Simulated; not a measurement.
A crystal relaxed with r2SCAN+rVV10 in a PAW code has space group Pm-3m (No. 221) and a = 5.618 Å.

```csv
atom,site,x,y,z
Xx,1b,0.5000,0.5000,0.5000
Pb,1a,0.0000,0.0000,0.0000
Cl,3d,0.5000,0.0000,0.0000
```

r2SCAN gives a direct gap of 2.36 eV at R. With HSE06 the gap is 2.67 eV and direct, at R. With PBE the gap is 1.99 eV and direct, at R. Meshes: r2SCAN 4×4×4, HSE06 4×4×4, PBE 4×4×4. r2SCAN's ε∞ is 3.5 in all directions.

Task: Which element is Xx?
A. Na
B. K
C. Li
D. Rb

Result: D. Xx is Rb: RbPbCl3 (Pm-3m) from a database of computed structures. Around Rb lie 12 Cl at 3.97 Å; around Pb lie 6 Cl at 2.81 Å; around Cl lie 2 Pb at 2.81 Å and 4 Rb at 3.97 Å.

Spin-unpolarised throughout; all numbers are computed.

Spin-orbit coupling is left out; in compounds of Pb, Bi, Tl or Hg it can lower a gap by up to about 1 eV, split its edges or invert the bands.

The meshes of the hybrids are coarse, so their gaps aren't converged to the digits shown.

Run times: 8 timed runs behind this (inputs of 5 atoms) took 2.7 s to 2.1 min of wall time each (median 18 s), on 4 threads of Arm Neoverse N1. Among them: PBE band structure, 4.9 s; HSE06 single point, 94 s. Each time covers all that its run computed. The hosts were shared, and the program was a development build.
